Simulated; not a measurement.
The calculation used an electronic-structure code, DFT PBE, scalar-relativistic, plane waves, PAW. Settings: cutoff 420 eV, Γ-centred meshes spaced at most about 0.3 Å⁻¹, and about 0.25 Å⁻¹ or finer for metals (2π included), Gaussian smearing. No spin polarisation.

Each guess is relaxed in cell and atoms at zero pressure, on a coarse mesh first where it starts far from rest and then on a converged one. The steps can't lower the symmetry of the start, but it can rise. Energies are static (0 K, no zero-point motion).

Two unrelaxed guesses for MgB₂:

Guess 1.

```cif
data_structure
_symmetry_space_group_name_H-M 'Fd-3m:1'
_symmetry_Int_Tables_number 227
_cell_length_a 6.3601
_cell_length_b 6.3601
_cell_length_c 6.3601
_cell_angle_alpha 90.000
_cell_angle_beta 90.000
_cell_angle_gamma 90.000
_cell_volume 257.27
loop_
_atom_site_label
_atom_site_type_symbol
_atom_site_symmetry_multiplicity
_atom_site_Wyckoff_symbol
_atom_site_fract_x
_atom_site_fract_y
_atom_site_fract_z
_atom_site_occupancy
Mg1 Mg 8 b 0.00000 0.00000 0.50000 1
B1 B 16 c 0.37500 0.12500 0.37500 1
```

Guess 2.

```cif
data_structure
_symmetry_space_group_name_H-M 'P6_3/mmc'
_symmetry_Int_Tables_number 194
_cell_length_a 3.8632
_cell_length_b 3.8632
_cell_length_c 4.8478
_cell_angle_alpha 90.000
_cell_angle_beta 90.000
_cell_angle_gamma 120.000
_cell_volume 62.66
loop_
_atom_site_label
_atom_site_type_symbol
_atom_site_symmetry_multiplicity
_atom_site_Wyckoff_symbol
_atom_site_fract_x
_atom_site_fract_y
_atom_site_fract_z
_atom_site_occupancy
Mg1 Mg 2 c 0.33333 0.66667 0.25000 1
B1 B 2 a 0.00000 0.00000 0.00000 1
B2 B 2 d 0.33333 0.66667 0.75000 1
```

Question: Do they relax into the same structure? If not, which is lower?

Answer: No. Guess 1 ends lower, by 0.65 eV/atom. Guess 1: Fd-3m at 10.7 Å³/atom → Fd-3m (cubic Laves (C15) type) at 8.9 Å³/atom; Guess 2: P6_3/mmc at 10.4 Å³/atom → P6_3/mmc (Ni2In type) at 10.4 Å³/atom. Counting B atoms around Mg (those within 1.25 times the shortest such distance or 1.15 times the sum of covalent radii; a plus sign parts nearer from farther groups), the end of guess 1 has Mg 12 and the end of guess 2 has Mg 5+6. End of guess 1. Conventional cell: a = 5.987 Å. Mg is surrounded by 12 B at 2.48 Å and 4 Mg at 2.59 Å; B is surrounded by 6 B at 2.12 Å and 6 Mg at 2.48 Å. End of guess 2. Conventional cell: a = 3.959 Å, c = 4.595 Å. Mg is surrounded by 5 B at 2.29–2.30 Å and 6 B at 2.56 Å; B on a site of symmetry -3m is surrounded by 2 B at 2.30 Å, 6 B at 2.56 Å and 6 Mg at 2.56 Å; B on a site of symmetry -6m2 is surrounded by 5 Mg at 2.29–2.30 Å and 6 B at 2.56 Å.

Ends held by symmetry can be saddle points. Neither end is the lowest form computed: that has the AlB2 type, space group P6/mmm (No. 191), is reached from a cell as deposited in COD and lies 0.89 eV/atom below the better end. Even the lowest of the cells shown lies +0.76 eV/atom against the elements. Some candidate types were left out of the draw beforehand, so a known form may be missing.
